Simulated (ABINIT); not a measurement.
Crystal: NbTe2.

```
CELL_PARAMETERS angstrom
3.72046 0.00000 0.00000
-1.86023 3.22202 0.00000
0.00000 0.00000 7.14827
ATOMIC_POSITIONS crystal
Te 0.33333 0.66667 0.25437
Te 0.66667 0.33333 0.74563
Nb 0.00000 0.00000 0.00000
```

Measurements of this composition are mostly on another form, of space group No. 12.

| Quantity | Value |
| --- | --- |
| Program | ABINIT 10.8.3 (patched build) |
| Task | relaxation of cell and atoms |
| Functional | LDA |
| Potentials or basis | JTH PAW LDA v2.0 |
| Cutoff | 435 eV |
| k mesh | 8 × 8 × 4 |
| Occupations | fermi-dirac, width 0.05 eV |
| Spin | no spin polarisation |

At the start: pressure -4.8 GPa; volume 28.56 Å³/atom.

How do energy, volume and symmetry change on relaxing?

Over 10 steps the energy falls by 48.2 meV/atom and the volume is 24.98 Å³/atom (-12.6 %); space group P-3m1 (No. 164, to 0.05 Å).

Step by step:
```csv
step,energy change (eV),largest force (eV/Å),pressure (GPa),volume (Å³)
1,0.0000,0.2898,-4.83,85.69
2,-0.0349,0.0957,-3.68,84.43
3,-0.1066,0.3224,0.22,78.92
4,-0.1219,0.0936,0.35,76.87
5,-0.1254,0.0012,-0.03,76.69
6,-0.1323,0.1306,-0.57,76.18
7,-0.1393,0.1708,-0.68,75.49
8,-0.1440,0.0478,0.09,74.60
9,-0.1444,0.0042,-0.16,75.10
10,-0.1445,0.0000,-0.01,74.93
```

Final structure:
```
Te Nb
1.0
     3.62019    0.00000    0.00000
    -1.81009    3.13517    0.00000
     0.00000    0.00000    6.60197
Te Nb
2 1
Direct
  0.33333 0.66667 0.27510
  0.66667 0.33333 0.72490
  0.00000 0.00000 0.00000
```

The LDA cell relaxation behind this (3 atoms in its input) took 5.5 min on one thread of Arm Neoverse V2. The command was `abinit run.abi > log 2>&1`. The host was shared, so the time is rough.
